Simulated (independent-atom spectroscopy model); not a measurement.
Simulated for a thin foil from relativistic binary-encounter-Bethe cross sections with tabulated yields, Coster-Kronig feeding and branching; no absorption or detector response. Only a fixed set of main lines is modelled (Kα, Kβ; from Sc Lℓ, Lη, Lα, Lβ1-4,6,15, Lγ1-3; from Gd Mα and Mβ, which are rough), and Siegbahn partners within 80 eV are merged at their weighted mean. Lines under 0.5 % are left out. Conditions: 100 keV beam, spectrum up to 10 keV.

**Question.** Which composition gives this spectrum?

```csv
energy (keV),relative intensity
0.525,100.0
0.957,1.6
0.984,0.66
1.098,30.5
1.125,13.9
1.193,1.7
1.582,2.6
1.649,0.97
1.806,65.3
1.872,28.0
1.943,3.9
3.188,1.2
3.604,31.8
3.844,13.8
3.915,5.3
4.101,4.0
4.349,1.8
4.600,1.1
9.243,24.1
```

In this model the signal per atom, relative to the largest, is 0.510 for the peak at 0.525, 0.935 for the peak at 1.098, 1.00 for the peak at 1.806, 0.973 for the peak at 3.604.

A. Sr₂Ga₂SbO₁₂
B. Sr₂GaSbO₆
C. Sr₂Ga₂Sb₃O₅
D. Sr₂Ga₃Sb₃O₅

**Answer.** B. Assignments: 0.525 O Kα1,2, 0.957 Ga Lℓ, 0.984 Ga Lη, 1.098 Ga Lα1,2, 1.125 Ga Lβ1, 1.193 Ga Lβ3,4, 1.582 Sr Lℓ, 1.649 Sr Lη, 1.806 Sr Lα1,2, 1.872 Sr Lβ1, 1.943 Sr Lβ3,4, 3.188 Sb Lℓ, 3.604 Sb Lα1,2, 3.844 Sb Lβ1, 3.915 Sb Lβ3,4, 4.101 Sb Lβ2,15, 4.349 Sb Lγ1, 4.600 Sb Lγ2,3, 9.243 Ga Kα1,2. Intensity over signal per atom gives O 100.0/0.510 ≈ 200, Ga 30.5/0.935 ≈ 33, Sr 65.3/1.00 ≈ 65, Sb 31.8/0.973 ≈ 33, in the ratio 6 : 1 : 2 : 1.
